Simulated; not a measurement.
# From PBE to PBE0 in 7 crystals (computed)

Plane waves and PAW to 420 eV, scalar-relativistic (no spin–orbit coupling). Both gaps are read on the same mesh at the same geometry.

| compound | space group | volume (Å³/atom) | k-mesh |
| --- | --- | --- | --- |
| CaS | Fm-3m | 22.98 | 4×4×4 |
| CeS2 | Fm-3m | 23.61 | 4×4×4 |
| GaP | F-43m | 20.24 | 4×4×4 |
| HfO2 | Fm-3m | 11.15 | 4×4×4 |
| LuCuTe2 | P-3m1 | 25.57 | 4×4×2 |
| MgS | Fm-3m | 17.61 | 4×4×4 |
| NaScSe2 | R-3m | 22.95 | 4×4×4 |

PBE gaps: CaS 2.34 eV, CeS2 0.85 eV, GaP 1.63 eV, HfO2 3.72 eV, LuCuTe2 0.31 eV, MgS 2.77 eV, NaScSe2 1.24 eV.

**Question.** What does PBE0 give?

**Answer.** 
| compound | PBE gap (eV) | PBE0 gap (eV) | opening (eV) |
| --- | --- | --- | --- |
| CaS | 2.34 | 4.11 | +1.76 |
| CeS2 | 0.85 | 2.38 | +1.53 |
| GaP | 1.63 | 2.99 | +1.37 |
| HfO2 | 3.72 | 6.06 | +2.34 |
| LuCuTe2 | 0.31 | 1.75 | +1.44 |
| MgS | 2.77 | 4.54 | +1.77 |
| NaScSe2 | 1.24 | 2.88 | +1.64 |

The gap opens by 1.4 to 2.3 eV: a shift that differs too much between compounds to be replaced by one constant. The gaps are read on the meshes given, which may miss a band edge. Crystals without a gap in PBE, and runs in doubt, are left out.

Caveats: the cell was built on a prototype listed for this compound, which may not be its ambient form (HfO2, NaScSe2); the structure is a database's computed cell or a hypothetical one, not a measured crystal (CeS2); the structure was taken from the Materials Project database, whose cells are computed, and wasn't matched to a measured crystal (LuCuTe2).

Wall times with 2 to 4 atoms in the input: PBE single point (7 runs), 0.35 to 1.9 s each; PBE0 single point (7 runs), 3.5 to 27 s each. They ran on 4 threads of various Arm Neoverse and Intel Xeon processors. Launch command of the longest: `dft run input.yaml --threads 4 --pin off --max-ram 8192MiB --backend cpu --events-out ev --progress --plain --runs-dir out`. Each time covers all that its run computed. The hosts were shared, so the times are rough. The program was a development build.
